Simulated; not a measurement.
NaRuO2, one cell by several methods

```yaml
crystal:
  lattice:
    - [1.50920, 0.87134, 5.49763]
    - [-1.50920, 0.87134, 5.49763]
    - [0.00000, -1.74267, 5.49763]
  atoms:
    - { symbol: Na, position: [0.00000, 0.00000, 0.00000] }
    - { symbol: Ru, position: [0.50000, 0.50000, 0.50000] }
    - { symbol: O, position: [0.23500, 0.23500, 0.23500] }
    - { symbol: O, position: [0.76500, 0.76500, 0.76500] }
```

Atoms are numbered in the order listed.

Conventional cell: a = 3.018 Å, b = 3.018 Å, c = 16.493 Å, α = 90.00°, β = 90.00°, γ = 120.00°. Na (atom 1) has 6 O at 2.38 Å as nearest neighbours. Around Ru (atom 2) lie 6 O at 2.08 Å. O (atom 3) is surrounded by 3 Ru at 2.08 Å and 3 Na at 2.38 Å.

The cell is COD entry 4343904, as deposited and not checked against the literature; nothing was relaxed.

Spin polarisation is left out, and whether a magnetic state lies lower isn't shown here.

All numbers are computed: DFT, PBE, PAW with the program's default frozen-core files, scalar-relativistic; DFT, PBE, all-electron LAPW, scalar-relativistic.

For PAW: a Γ-centred 16×16×16 k mesh, Fermi–Dirac smearing of 0.03 eV, cutoff 420 eV, no spin polarisation. LAPW targets a basis error of 1 meV/atom. The runs share mesh, smearing and spin set-up. Plane-wave (PAW) pressures include the program's estimate of the Pulay term.

Stress and pressure are positive in compression.

Levels count from the Fermi level.

PAW results:

| quantity | PAW |
| --- | --- |
| pressure (GPa) | 4.78 |
| stress xx (GPa) | 4.90 |
| stress zz (GPa) | 4.55 |
| force on O3, z (eV/Å) | 0.858 |
| highest filled level at H0 (eV) | -0.120 |
| lowest empty level at H0 (eV) | 2.429 |
| highest filled level at S2 (eV) | -0.144 |
| lowest empty level at S2 (eV) | 2.423 |
| highest filled level at F (eV) | -0.129 |
| lowest empty level at F (eV) | 0.146 |

Task: What does all-electron LAPW give for the same quantities?

Result: 
| quantity | LAPW |
| --- | --- |
| pressure (GPa) | 4.80 |
| stress xx (GPa) | 4.91 |
| stress zz (GPa) | 4.57 |
| force on O3, z (eV/Å) | 0.858 |
| highest filled level at H0 (eV) | -0.121 |
| lowest empty level at H0 (eV) | 2.429 |
| highest filled level at S2 (eV) | -0.145 |
| lowest empty level at S2 (eV) | 2.424 |
| highest filled level at F (eV) | -0.129 |
| lowest empty level at F (eV) | 0.147 |

Timing: of two timed runs behind this (inputs of 4 atoms), the shorter took 47 s of wall time and the longer 4.1 min, on one thread (processor not recorded). The program was a development build.
